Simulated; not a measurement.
LaCoO3 (R-3c) from a database structure, relaxed with r2SCAN. The symmetry is R-3c (No. 167, trigonal); conventional cell a = 5.423 Å, c = 12.972 Å, 11.01 Å³ an atom. La has 9 O at 2.41–2.69 Å; Co has 6 O at 1.93 Å; O has 2 Co at 1.93 Å and 3 La at 2.41–2.69 Å.

```
La Co O
1.0
     4.59863   -2.71134   -0.01029
     4.59863    2.71134   -0.01029
    -2.99023    0.00000    4.42238
La Co O
2 2 6
Direct
  0.75000 0.25000 0.25000
  0.25000 0.75000 0.75000
  0.00000 0.50000 0.00000
  0.50000 0.00000 0.50000
  0.74997 0.69478 0.69478
  0.25003 0.30522 0.30522
  0.30522 0.25003 0.80522
  0.69478 0.74997 0.19478
  0.19477 0.80523 0.25000
  0.80523 0.19477 0.75000
```

4 runs of the program on this cell differ in the functional (and in the settings that go with it). Levels are in eV from each run's valence top; v1 is the last filled band, c1 the first empty one.

Run A, mean stress +4.1 GPa (compression positive):
```
point     v4     v3     v2     v1     c1    c2
    Γ  -1.57  -0.65  -0.65   0.00   0.12  0.12
    T  -0.64  -0.64  -0.64  -0.64   1.28  1.28
   H₂  -0.66  -0.66  -0.39  -0.39   0.22  0.22
    L  -0.73  -0.72  -0.55  -0.55   1.32  1.32
   S₀  -0.66  -0.62  -0.46  -0.29   0.21  0.32
    F  -0.68  -0.53  -0.36  -0.28  -0.13  0.38
```

Run B, mean stress -2.4 GPa (compression positive):
```
point     v4     v3     v2     v1    c1    c2
    Γ  -0.18  -0.13  -0.13   0.00  2.70  2.70
    T  -0.53  -0.53  -0.53  -0.53  4.48  4.48
   H₂  -0.57  -0.57  -0.33  -0.33  3.28  3.28
    L  -0.59  -0.59  -0.39  -0.39  4.53  4.53
   S₀  -0.67  -0.54  -0.51  -0.09  3.26  3.41
    F  -0.64  -0.50  -0.35  -0.09  2.65  3.48
```

Run C, mean stress -10.2 GPa (compression positive):
```
point     v4     v3     v2     v1     c1    c2
    Γ  -1.61  -0.79  -0.79   0.00   0.07  0.07
    T  -0.66  -0.66  -0.66  -0.66   1.10  1.10
   H₂  -0.68  -0.68  -0.41  -0.41   0.05  0.05
    L  -0.74  -0.74  -0.57  -0.57   1.14  1.14
   S₀  -0.67  -0.63  -0.47  -0.30   0.03  0.14
    F  -0.70  -0.53  -0.37  -0.29  -0.23  0.20
```

Run D, mean stress 0.0 GPa (compression positive):
```
point     v4     v3     v2     v1    c1    c2
    Γ  -1.21  -0.28  -0.28   0.00  0.59  0.59
    T  -0.60  -0.60  -0.60  -0.60  2.10  2.10
   H₂  -0.62  -0.62  -0.38  -0.38  1.01  1.01
    L  -0.73  -0.73  -0.50  -0.50  2.14  2.14
   S₀  -0.63  -0.60  -0.48  -0.25  1.00  1.11
    F  -0.62  -0.53  -0.38  -0.25  0.49  1.17
```

Task: Match the runs to LDA, PBE, r2SCAN, HSE06.

Result: A is PBE, B is HSE06, C is LDA, D is r2SCAN. In order of the gap: LDA none (overlap 0.23), PBE none (overlap 0.13), r2SCAN 0.49, HSE06 2.65 eV. The stress vanishes for r2SCAN, which relaxed the cell.

Calculated for a static, non-magnetic cell.

Spin-orbit coupling is left out.

The program warns that its thresholds are loose for a hybrid's stress.

Where bands overlap, v1 and c1 are numbered by the electron count and aren't everywhere filled or empty.

Where bands overlap the cell is a metal at that level, and these k meshes limit energies, forces and stress. Overlaps of a few tenths of an eV in semilocal functionals can be an artefact that a hybrid or GW lifts.

The meshes of the hybrids are coarse, so their gaps aren't converged to the digits shown.

Wall time of the runs with 10 atoms in the input: LDA single point, 8.8 s; PBE band structure, 10 s; r2SCAN single point, 18 s; PBE relaxation, 70 s; r2SCAN relaxation, 86 s; HSE06 single point, 3.5 min. They ran on 4 threads of Intel Xeon Platinum 8259CL (Skylake/Cascade Lake). Launch command: `dft run input.yaml --threads 4 --pin off --max-ram 7372MiB --backend cpu --events-out ev --progress --plain --runs-dir out`. The times give a sense of scale, and aren't a controlled comparison. The hosts were shared, and the program was a development build.
